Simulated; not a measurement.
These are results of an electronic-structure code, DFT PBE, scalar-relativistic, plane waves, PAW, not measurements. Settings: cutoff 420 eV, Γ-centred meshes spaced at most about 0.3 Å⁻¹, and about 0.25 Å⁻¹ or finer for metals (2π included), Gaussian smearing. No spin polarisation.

These are static total energies at zero pressure.

Question: Order these relaxed structures of SnO by energy, lowest first, with the energy over the lowest of them.
A.

```
Sn O
1.0
     3.42437    0.00000    0.00000
    -1.71219    2.96559    0.00000
     0.00000    0.00000    6.38239
Sn O
2 2
Cartesian
  0.0000 1.9771 1.5956
  1.7122 0.9885 4.7868
  0.0000 0.0000 0.0000
  0.0000 0.0000 3.1912
```

B.

```
Sn O
1.0
     3.42188    0.00000    0.00000
    -1.71094    2.96344    0.00000
     0.00000    0.00000    4.02421
Sn O
1 1
Direct
  0.00000 0.00000 0.00000
  0.00000 0.00000 0.50000
```

C.

```
Sn O
1.0
     3.36038    0.00000    0.00000
    -1.68019    2.91018    0.00000
     0.00000    0.00000    9.21605
Sn O
2 2
Cartesian
  0.0000 1.9401 3.5033
  1.6802 0.9701 8.1113
  0.0000 1.9401 9.1516
  1.6802 0.9701 4.5435
```

Answer: C (0 meV/atom), A (178 meV/atom), B (424 meV/atom). Forms: C P6_3mc; A anti-nickel arsenide type, P6_3/mmc; B P6/mmm. Counting O atoms around Sn (those within 1.25 times the shortest such distance or 1.15 times the sum of covalent radii, 1.27 where that leaves under three; the shortest distance is added where it exceeds 1.18 times the sum of covalent radii): C has Sn 3; A has Sn 6 from 2.5 Å; B has Sn 2. All come from invented guesses. The lowest form computed isn't among them: it has the litharge type, space group P4/nmm (No. 129), 19.0 Å³/atom, is reached from a cell as deposited in COD and lies 0.31 eV/atom below the best shown.

Weakly bound directions are ill-defined at this level, which has no dispersion term (P6_3mc), and this can change margins and order among such cells. Cells relaxed within their symmetry can be saddle points. Some structure types and database cells were kept out of the candidates from the start, so a known form may be missing.
